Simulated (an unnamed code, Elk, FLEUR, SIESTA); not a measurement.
## ZrS2: band gap by level of theory

Space group P-3m1 (No. 164). a = 3.691 Å, b = 3.691 Å, c = 6.041 Å, α = 90.00°, β = 90.00°, γ = 120.00°
```
atom  site  symmetry       x       y       z
  Zr    1a      -3m.  0.0000  0.0000  0.0000
   S    2d       3m.  0.3333  0.6667  0.2379
```

| rung | level | program and potentials | cutoff (eV) | k mesh | spin | core time | chip | band gap (eV) | notes |
| --- | --- | --- | --- | --- | --- | --- | --- | --- | --- |
| GGA | PBEsol | unnamed code, all-electron LAPW, scalar-relativistic | - | 6 × 6 × 4 | off | 13 s | Intel Xeon 6975P-C Granite Rapids | 0.95 | from the band path |
| GGA | PBEsol | unnamed code, PAW datasets made for the crystal | 240 | 8 × 8 × 5 | off | 34 s | Intel Xeon Skylake/Cascade Lake | 0.96 | from the band path |
| GGA | PBEsol | unnamed code, all-electron LAPW, inner shells corrected to Dirac's equation | - | 8 × 8 × 5 | off | 36 s | Intel Xeon Skylake/Cascade Lake | 0.96 | from the band path |
| GGA | PBEsol | unnamed code, all-electron LAPW, scalar-relativistic | - | 8 × 8 × 5 | off | 39 s | Intel Xeon Skylake/Cascade Lake | 0.96 | from the band path |
| LDA | LDA | Elk, all-electron APW+lo | - | 8 × 8 × 5 | off | - | AMD EPYC 9R45 Zen 5 | 0.91 | from the band path |
| GGA | PBEsol | unnamed code, all-electron LAPW, relativistic spinors | - | 6 × 6 × 4 | SOC, no magnetisation | 80 s | Intel Xeon 6975P-C Granite Rapids | 0.95 | from the band path |
| GGA | PBE | SIESTA, files PseudoDojo fr-pbe-0.4-standard, DZP (energy shift 0.003 Ry; two zetas on semicore shells) | - | 8 × 8 × 5 | non-collinear, zero start, SOC | - | Arm Neoverse V1 | 0.87 | atomic basis; from the band path |
| GGA | PBEsol | FLEUR, all-electron, FLAPW | - | 8 × 8 × 5 | off | - | Intel Xeon 6975P-C Granite Rapids | 0.96 | from the band path |
| LDA | LDA | FLEUR, all-electron, FLAPW | - | 8 × 8 × 5 | off | - | Intel Xeon Platinum 8259CL Skylake/Cascade Lake | 0.91 | from the band path |

Times are single runs on shared hosts and different chips, so they are rough; meshes, cutoffs and the tasks' sizes weigh on the time. Task: band structure. Gaps are the least found on the k mesh or the band path, and a mesh can miss the band edges. Meshes differ between rows, which moves values too. All levels ran on this one cell, unrelaxed unless noted. Meshes are those of the run's cell of 3 atoms unless a note names another. Misses use the values as printed. Runs on faulty files, with rough fits or with known faults for this quantity aren't shown.

Measured: 1.68 eV (arxiv:2210.12074).

Question: Which of the timed runs without a coarse mesh or an atomic basis is the cheapest that comes within 0.3 eV of the measured band gap?

Answer: None of them does; the nearest misses by -0.72 eV. LDA and GGA gaps fall short mostly because these functionals lack the derivative discontinuity; the runs are for a static lattice, while measurements hold temperature and zero-point motion.
